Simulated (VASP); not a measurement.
Crystal: ScF3.

```xyz
4
Lattice="4.0125 0.0000 0.0000 0.0000 4.0125 0.0000 0.0000 0.0000 4.0125" Properties=species:S:1:pos:R:3 pbc="T T T"
Sc    0.0000    0.0000    0.0000
F     0.0000    0.0000    2.0062
F     0.0000    2.0062    0.0000
F     2.0062    0.0000    0.0000
```

```yaml
Program: VASP 6.6.1
Task: relaxation of cell and atoms
Functional: BEEF-vdW
Potentials_or_basis: VASP PAW PBE potentials, release 64 (Sc_sv, F)
Cutoff: 600 eV
k_mesh: 7 × 7 × 7
Occupations: fermi-dirac, width 0.05 eV
Spin: no spin polarisation
```

At the start: pressure 5.3 GPa; volume 16.15 Å³/atom.

Q: Where does the relaxation end?

A: Over 3 steps the energy falls by 14.3 meV/atom and the volume is 17.06 Å³/atom (+5.6 %); space group Pm-3m (No. 221, to 0.05 Å).

The path:
| step | energy change (eV) | largest force (eV/Å) | pressure (GPa) | volume (Å³) |
| --- | --- | --- | --- | --- |
| 1 | 0.0000 | 0.0000 | 5.31 | 64.60 |
| 2 | -0.0492 | 0.0000 | -1.74 | 69.74 |
| 3 | -0.0574 | 0.0000 | 0.01 | 68.24 |

Final structure:
```xyz
4
Lattice="4.0865 0.0000 0.0000 0.0000 4.0865 0.0000 0.0000 0.0000 4.0865" Properties=species:S:1:pos:R:3 pbc="T T T"
Sc    0.0000    0.0000    0.0000
F     0.0000    0.0000    2.0433
F     0.0000    2.0433    0.0000
F     2.0433    0.0000    0.0000
```

Caveat: the PAW data sets were made with another functional, which shifts forces and pressure a little.

The BEEF-vdW cell relaxation behind this (4 atoms in its input) took 2.7 min on one MPI rank of Intel Xeon Platinum 8488C (Sapphire Rapids). The command was `mpirun -np 1 vasp_std > vasp.out`. The host was shared with other jobs, which can slow a run.
